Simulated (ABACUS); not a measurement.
# CaTl (Pm-3m) in ABACUS: equation of state

How stiff is CaTl in PBE, and what volume does it want? The cell is scaled to several volumes.

Program: ABACUS 3.10.1. These are calculated values, not measurements. Logs are shortened: lines on timing, memory, paths and dates and some standing lists are left out, and cuts for length are marked.

**1. The structure**

It takes space group Pm-3m (No. 221, cubic). Conventional cell: a = 3.847 Å, b = 3.847 Å, c = 3.847 Å, α = 90.00°, β = 90.00°, γ = 90.00°. Around Tl (site symmetry m-3m) lie 8 Ca at 3.33 Å. Around Ca (site symmetry m-3m) lie 8 Tl at 3.33 Å.

**2. Equation of state, PBE, 26.76 Å³/atom (volume scaled by 0.94)**

INPUT reads:

```
INPUT_PARAMETERS
suffix              CaTl
calculation         scf
basis_type          pw
pseudo_dir          ./
symmetry            1
dft_functional      pbe
ecutwfc             68
pseudo_rcut         10
nspin               1
nbands              16
ks_solver           dav
smearing_method     fd
smearing_sigma      0.00367493
scf_thr             1e-08
scf_nmax            100
mixing_type         broyden
mixing_beta         0.7
cal_force           1
cal_stress          1
kpar                4
```

STRU reads:

```
ATOMIC_SPECIES
Tl 204.3800 Tl.upf
Ca 40.0780 Ca.upf

LATTICE_CONSTANT
1.8897261246

LATTICE_VECTORS
3.7684677602 0.0000000000 0.0000000000
0.0000000000 3.7684677602 0.0000000000
0.0000000000 0.0000000000 3.7684677602

ATOMIC_POSITIONS
Direct

Tl
0.0
1
0.5000000000 0.5000000000 0.5000000000 1 1 1

Ca
0.0
1
0.0000000000 0.0000000000 0.0000000000 1 1 1
```

KPT reads:

```
K_POINTS
0
Gamma
7 7 7 0 0 0
```

Potentials or basis: PseudoDojo NC SR 0.4.1 PBE standard, plane waves.

On the command line:

```console
$ OMP_NUM_THREADS=1 mpirun -np 4 abacus > log
```

running log:

```text
ABACUS v3.10.1

               Atomic-orbital Based Ab-initio Computation at UStc

 ------------------------------------------------------------------------------------

 READING GENERAL INFORMATION
                           global_out_dir = OUT.CaTl/
                           global_in_card = INPUT
                               pseudo_dir = ./
                              orbital_dir =
                                    DSIZE = 4
                                    GSIZE = 1

 READING UNITCELL INFORMATION
                                    ntype = 2
                  lattice constant (Bohr) = 1.88973
              lattice constant (Angstrom) = 1

 READING ATOM TYPE 1
                               atom label = Tl
                      L=0, number of zeta = 1
                      L=1, number of zeta = 1
                      L=2, number of zeta = 1
             number of atom for this type = 1

 READING ATOM TYPE 2
                               atom label = Ca
                      L=0, number of zeta = 1
                      L=1, number of zeta = 1
                      L=2, number of zeta = 1
             number of atom for this type = 1

                        TOTAL ATOM NUMBER = 2
DIRECT COORDINATES
    atom                   x                   y                   z     mag                  vx                  vy                  vz
taud_Tl1            0.5000000000        0.5000000000        0.5000000000  0.0000        0.0000000000        0.0000000000        0.0000000000
taud_Ca1            0.0000000000        0.0000000000        0.0000000000  0.0000        0.0000000000        0.0000000000        0.0000000000

                          Volume (Bohr^3) = 361.153
                             Volume (A^3) = 53.5173

 Lattice vectors: (Cartesian coordinate: in unit of a_0)
             +3.76847                  +0                  +0
                   +0            +3.76847                  +0
                   +0                  +0            +3.76847
 Reciprocal vectors: (Cartesian coordinate: in unit of 2 pi/a_0)
             +0.26536                  -0                  +0
                   -0            +0.26536                  -0
                   +0                  -0            +0.26536
 The esolver type has been set to : ksdft_pw

                PAO radial cut off (Bohr) = 10

 Read in pseudopotential file is Tl.upf
                     pseudopotential type = NC
          exchange-correlation functional = PBE
                 nonlocal core correction = 1
                        valence electrons = 13
                                     lmax = 2
                           number of zeta = 3
                     number of projectors = 6
                           L of projector = 0
[... 5 lines left out ...]
                PAO radial cut off (Bohr) = 10

[... 164 lines left out ...]
 projector 3 L=1
 projector 4 L=1
 projector 5 L=2
 projector 6 L=2
      TOTAL NUMBER OF NONLOCAL PROJECTORS = 36

 Init Non-Local PseudoPotential table :
 Init Non-Local-Pseudopotential done.

                                     npwx = 3447

 Make real space PAO into reciprocal space.
       max mesh points in Pseudopotential = 1001
     dq(describe PAO in reciprocal space) = 0.01
                                    max q = 994

 number of pseudo atomic orbitals for Tl is 3
WARNING: norm of atomic wavefunction # 2 of atomic type Tl is 0.999997, renormalized
WARNING: norm of atomic wavefunction # 3 of atomic type Tl is 0.997511, renormalized

 number of pseudo atomic orbitals for Ca is 3
WARNING: norm of atomic wavefunction # 3 of atomic type Ca is 0.998766, renormalized

 -------------------------------------------
 SELF-CONSISTENT
 -------------------------------------------
                                 init_chg = atomic

 PW ALGORITHM --------------- ION=   1  ELEC=   1--------------------------------
 Notice: Threshold on eigenvalues was too large.
 hsover_error=0.23 > DRHO=0.0273478
 Origin diag ethr = 0.01
 New diag ethr = 0.000118904

 Density error is 0.030131416776
                          Error Threshold = 0.000118903541959
----------------------------------------------------------
     Energy           Rydberg                 eV
----------------------------------------------------------
 E_KohnSham     -199.0919376111      -2708.7847773709
 E_Harris       -199.9980233484      -2721.1127062759
 E_Fermi        0.7496126946         10.1990039396
----------------------------------------------------------
[... 63 lines left out ...]
 Density error is 1.31548294179e-09
                          Error Threshold = 5.5442697433e-11
----------------------------------------------------------
     Energy           Rydberg                 eV
----------------------------------------------------------
 E_KohnSham     -199.1015098550      -2708.9150144307
 E_KS(sigma->0) -199.1010727931      -2708.9090678996
 E_Harris       -199.1013306446      -2708.9125761490
 E_band         -8.2218444962        -111.8639332181
 E_one_elec     -45.5371814447       -619.5651385077
 E_Hartree      36.0516680768        490.5081082496
 E_xc           -53.1615882055       -723.3005143249
 E_Ewald        -136.4535341579      -1856.5455767854
 E_entropy(-TS) -0.0008741236        -0.0118930623
 E_descf        0.0000000000         0.0000000000
 E_exx          0.0000000000         0.0000000000
 E_Fermi        0.7466359382         10.1585030917
----------------------------------------------------------

 charge density convergence is achieved
 final etot is -2708.9150144 eV
 EFERMI = 10.158503092 eV

 STATE ENERGY(eV) AND OCCUPATIONS    NSPIN == 1
 1/5 kpoint (Cartesian) = 0.0000 0.0000 0.0000 (3407 pws)
       1       -30.9990     0.00583090
       2       -11.9802     0.00583090
       3       -11.9802     0.00583090
       4       -11.9802     0.00583090
       5       -1.37478     0.00583090
       6       -1.37478     0.00583090
[... 8 lines left out ...]
      15        13.5815    1.08116e-32
      16        14.5716    2.71736e-41
[... 59 lines left out ...]
       4       -11.9768      0.0699708
       5       -1.34408      0.0699708
       6       -1.29986      0.0699708
[... 8 lines left out ...]
      15        14.1553    1.34624e-36
      16        14.3764    1.61687e-38

------------------------------------------------------------------------------------------
 TOTAL-FORCE (eV/Angstrom)
------------------------------------------------------------------------------------------
                       Tl1         0.0000000000         0.0000000000         0.0000000000
                       Ca1         0.0000000000         0.0000000000         0.0000000000
------------------------------------------------------------------------------------------

----------------------------------------------------------------
 TOTAL-STRESS (KBAR)
----------------------------------------------------------------
        38.2988504517         0.0000000000        -0.0000000000
        -0.0000000000        38.2988504517         0.0000000000
        -0.0000000000         0.0000000000        38.2988504517
----------------------------------------------------------------
 TOTAL-PRESSURE: 38.298850 KBAR

 --------------------------------------------
 !FINAL_ETOT_IS -2708.9150144306995571 eV
 --------------------------------------------
```

Run time: 4.8 s. Hardware: 4 MPI ranks of Intel Xeon Platinum 8488C (Sapphire Rapids), shared host; peak memory 0.36 GiB.

Results:

```yaml
Free_energy: -2708.9150 eV
Pressure: 3.8 GPa
Band_gap_on_the_k_mesh: none (metal or under the smearing width)
```

**3. Equation of state, PBE, 27.33 Å³/atom (volume scaled by 0.96)**

INPUT is that of step 2.

STRU, as its differences from that of step 2:

```diff
@@ -8,5 +8,5 @@
 LATTICE_VECTORS
-3.7684677602 0.0000000000 0.0000000000
-0.0000000000 3.7684677602 0.0000000000
-0.0000000000 0.0000000000 3.7684677602
+3.7950071400 0.0000000000 0.0000000000
+0.0000000000 3.7950071400 0.0000000000
+0.0000000000 0.0000000000 3.7950071400
```

KPT is that of step 2.

Potentials or basis: PseudoDojo NC SR 0.4.1 PBE standard, plane waves.

On the command line:

```console
$ OMP_NUM_THREADS=1 mpirun -np 4 abacus > log
```

Wall time 4.5 s (4 MPI ranks of Intel Xeon Platinum 8488C (Sapphire Rapids), shared host); peak memory 0.36 GiB.

Results (log left out):

- Free energy: -2708.9387 eV
- Pressure: 2.8 GPa
- Band gap on the k mesh: none (metal or under the smearing width)

**4. Equation of state, PBE, 27.90 Å³/atom (volume scaled by 0.98)**

INPUT is that of step 3.

STRU, as its differences from that of step 3:

```diff
@@ -8,5 +8,5 @@
 LATTICE_VECTORS
-3.7950071400 0.0000000000 0.0000000000
-0.0000000000 3.7950071400 0.0000000000
-0.0000000000 0.0000000000 3.7950071400
+3.8211804301 0.0000000000 0.0000000000
+0.0000000000 3.8211804301 0.0000000000
+0.0000000000 0.0000000000 3.8211804301
```

KPT is that of step 3.

On the command line:

```console
$ OMP_NUM_THREADS=1 mpirun -np 4 abacus > log
```

Wall time 4.6 s (4 MPI ranks of Intel Xeon Platinum 8488C (Sapphire Rapids), shared host); peak memory 0.36 GiB.

The run converged. Its results:

```yaml
Free_energy: -2708.9555 eV
Pressure: 1.9 GPa
Band_gap_on_the_k_mesh: none (metal or under the smearing width)
```

**5. Equation of state, PBE, 28.47 Å³/atom**

INPUT is that of step 4.

STRU, as its differences from that of step 4:

```diff
@@ -8,5 +8,5 @@
 LATTICE_VECTORS
-3.8211804301 0.0000000000 0.0000000000
-0.0000000000 3.8211804301 0.0000000000
-0.0000000000 0.0000000000 3.8211804301
+3.8470000000 0.0000000000 0.0000000000
+0.0000000000 3.8470000000 0.0000000000
+0.0000000000 0.0000000000 3.8470000000
```

KPT is that of step 4.

On the command line:

```console
$ OMP_NUM_THREADS=1 mpirun -np 4 abacus > log
```

It took 4.1 s on 4 MPI ranks of Intel Xeon Platinum 8488C (Sapphire Rapids), shared host; peak memory 0.36 GiB.

The run converged. Its results:

```
Free energy            : -2708.9663 eV
Pressure               : 1.1 GPa
Band gap on the k mesh : none (metal or under the smearing width)
```

**6. Equation of state, PBE, 29.04 Å³/atom (volume scaled by 1.02)**

INPUT is that of step 5.

STRU, as its differences from that of step 5:

```diff
@@ -8,5 +8,5 @@
 LATTICE_VECTORS
-3.8470000000 0.0000000000 0.0000000000
-0.0000000000 3.8470000000 0.0000000000
-0.0000000000 0.0000000000 3.8470000000
+3.8724775637 0.0000000000 0.0000000000
+0.0000000000 3.8724775637 0.0000000000
+0.0000000000 0.0000000000 3.8724775637
```

KPT is that of step 5.

Potentials or basis: PseudoDojo NC SR 0.4.1 PBE standard, plane waves.

On the command line:

```console
$ OMP_NUM_THREADS=1 mpirun -np 4 abacus > log
```

Run time: 4.1 s. Hardware: 4 MPI ranks of Intel Xeon Platinum 8488C (Sapphire Rapids), shared host; peak memory 0.36 GiB.

The run converged. Its results:

```
Free energy            : -2708.9717 eV
Pressure               : 0.4 GPa
Band gap on the k mesh : none (metal or under the smearing width)
```

**7. Equation of state, PBE, 29.61 Å³/atom (volume scaled by 1.04)**

INPUT is that of step 6.

STRU, as its differences from that of step 6:

```diff
@@ -8,5 +8,5 @@
 LATTICE_VECTORS
-3.8724775637 0.0000000000 0.0000000000
-0.0000000000 3.8724775637 0.0000000000
-0.0000000000 0.0000000000 3.8724775637
+3.8976242265 0.0000000000 0.0000000000
+0.0000000000 3.8976242265 0.0000000000
+0.0000000000 0.0000000000 3.8976242265
```

KPT is that of step 6.

On the command line:

```console
$ OMP_NUM_THREADS=1 mpirun -np 4 abacus > log
```

Wall time 4 s (4 MPI ranks of Intel Xeon Platinum 8488C (Sapphire Rapids), shared host); peak memory 0.36 GiB.

It converged, with:

```yaml
Free_energy: -2708.9724 eV
Pressure: -0.2 GPa
Band_gap_on_the_k_mesh: none (metal or under the smearing width)
```

**8. Equation of state, PBE, 30.17 Å³/atom (volume scaled by 1.06)**

INPUT is that of step 7.

STRU, as its differences from that of step 7:

```diff
@@ -8,5 +8,5 @@
 LATTICE_VECTORS
-3.8976242265 0.0000000000 0.0000000000
-0.0000000000 3.8976242265 0.0000000000
-0.0000000000 0.0000000000 3.8976242265
+3.9224505279 0.0000000000 0.0000000000
+0.0000000000 3.9224505279 0.0000000000
+0.0000000000 0.0000000000 3.9224505279
```

KPT is that of step 7.

On the command line:

```console
$ OMP_NUM_THREADS=1 mpirun -np 4 abacus > log
```

It took 4.2 s on 4 MPI ranks of Intel Xeon Platinum 8488C (Sapphire Rapids), shared host; peak memory 0.36 GiB.

The run converged. Its results:

```
Free energy            : -2708.9688 eV
Pressure               : -0.8 GPa
Band gap on the k mesh : none (metal or under the smearing width)
```

**9. Equation of state, PBE**

Potentials or basis: PseudoDojo NC SR 0.4.1 PBE standard, plane waves.

No new run: the results of the series are fitted here.

Results:

* Equilibrium volume: 29.40 Å³/atom
* Bulk modulus: 32 GPa
* Pressure derivative of the bulk modulus: 5.1

Energy against volume, from the lowest point:
| volume (Å³/atom) | energy (meV/atom) |
| --- | --- |
| 26.759 | 28.69 |
| 27.328 | 16.87 |
| 27.897 | 8.43 |
| 28.467 | 3.03 |
| 29.036 | 0.32 |
| 29.605 | 0.00 |
| 30.175 | 1.78 |

Spin-orbit coupling is left out, which matters for the levels of Tl. PBE usually gives volumes a little too large and moduli too small.
